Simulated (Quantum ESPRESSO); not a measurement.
Si:

```
Si
1.0
     0.00000    2.72185    2.72185
     2.72185    0.00000    2.72185
     2.72185    2.72185    0.00000
Si
2
Cartesian
  2.7219 2.7219 2.7219
  4.0828 4.0828 4.0828
```

Base run:

```yaml
Program: Quantum ESPRESSO 7.5
Functional: PBEsol
Potentials_or_basis: PseudoDojo 0.4.1 SR PBEsol standard
Cutoff: 490 eV
Density_cutoff: 1959 eV
k_mesh: 10 × 10 × 10, shifted
Occupations: fermi-dirac, width 0.05 eV
Spin: no spin polarisation
```

Its results: pressure -0.7 GPa; electronic dielectric tensor (diagonal) 13.29.

Problem. After a change of settings the same cell gave: pressure 5.0 GPa; electronic dielectric tensor (diagonal) 12.15. Which change was it?
A. functional from PBEsol to BLYP; potentials or basis from PseudoDojo 0.4.1 SR PBEsol standard to PseudoDojo 0.4.1 SR PBE standard
B. functional from PBEsol to WC; potentials or basis from PseudoDojo 0.4.1 SR PBEsol standard to PseudoDojo 0.4.1 SR PBE standard
C. functional from PBEsol to LDA; potentials or basis from PseudoDojo 0.4.1 SR PBEsol standard to PseudoDojo 0.4.1 SR LDA standard; cutoff from 490 eV to 435 eV; density cutoff from 1959 eV to 1742 eV
D. functional from PBEsol to AM05; potentials or basis from PseudoDojo 0.4.1 SR PBEsol standard to PseudoDojo 0.4.1 SR PBE standard

Solution. A.

Caveats: the potentials were made for another functional, which shifts forces and pressure (some runs); the cell is more than 3 GPa from zero pressure, which shifts response properties (some runs).

Runs at the PBE level aren't shown here.

Run times: 5 timed runs behind this (inputs of 2 atoms) needed 2.1 to 2.7 min of wall time each (median 2.5 min), on one thread of Intel Xeon at 2.5 GHz (Skylake/Cascade Lake). The hosts were shared with other jobs.
